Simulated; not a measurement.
## Field gradients of LiBH₄ from run to run

Cell of run 1: a Materials Project structure (computed, not necessarily an observed phase).

```
CELL_PARAMETERS angstrom
6.95080 0.00000 0.00000
0.00000 4.33804 0.00000
0.00000 0.00000 6.62037
ATOMIC_POSITIONS crystal
Li 0.15976 0.25000 0.10909
Li 0.84024 0.75000 0.89091
Li 0.34024 0.75000 0.60909
Li 0.65976 0.25000 0.39091
B 0.30346 0.25000 0.42830
B 0.69654 0.75000 0.57170
B 0.19654 0.75000 0.92830
B 0.80346 0.25000 0.07170
H 0.30098 0.52526 0.92741
H 0.69902 0.02526 0.07259
H 0.19902 0.47474 0.42741
H 0.80098 0.97474 0.57259
H 0.69902 0.47474 0.07259
H 0.30098 0.97474 0.92741
H 0.80098 0.52526 0.57259
H 0.19902 0.02526 0.42741
H 0.90818 0.25000 0.92438
H 0.09182 0.75000 0.07562
H 0.59182 0.75000 0.42438
H 0.40818 0.25000 0.57562
H 0.39976 0.25000 0.27407
H 0.60024 0.75000 0.72593
H 0.10024 0.75000 0.77407
H 0.89976 0.25000 0.22593
```

Sites (sets of like atoms) are named by element and the number of their first atom in this list.

All runs are DFT with the program (plane waves and PAW, scalar-relativistic unless spin–orbit coupling is named, Γ-centred meshes, Fermi–Dirac smearing where given) in this cell.

Run 1: PBE, atoms as given; 420 eV, 4×7×4 k-points, smearing 0.02 eV.
Run 2: r2SCAN, atoms as given; 500 eV, 4×7×4 k-points, smearing 0.02 eV.
Run 3: PBE, gradients read without the response of the cores, atoms as given; 420 eV, 4×7×4 k-points, smearing 0.02 eV.

```csv
run,B V_zz (η),H9 V_zz (η),H17 V_zz (η)
1,0.15 (0.27),1.79 (0.15),1.75 (0.02)
2,0.15 (0.31),1.79 (0.16),1.74 (0.03)
3,?,?,?
```

V_zz in 10²¹ V/m²; 3 of the 5 sets of like atoms are followed.

(1) Estimate the row of run 3.

Results:

(1) B: 0.15 (0.31); H9: 1.79 (0.15); H17: 1.75 (0.02). It lies nearest to run 1, from whose tensors on these sites it differs by 0.01 at most (largest principal value of the difference). Taken one at a time, the functional (r2SCAN with its higher cutoff) moves the tensors on these sites by up to 0.01 (largest principal value of the change, on H17), the response of the cores by 0.01.

The lattice is static: at room temperature BH₄ may turn and average the couplings of its hydrogen.

Timing: 3 timed runs behind this (inputs of 24 atoms) took 21 to 46 s of wall time each, on one thread of Intel Xeon Platinum 8259CL (Skylake/Cascade Lake). Launch command: `dft run input.yaml --threads 1 --pin off --max-ram 2560MiB --backend cpu --events-out ev --progress --plain --runs-dir out`. The hosts were shared, so the times are rough. The program was a development build.
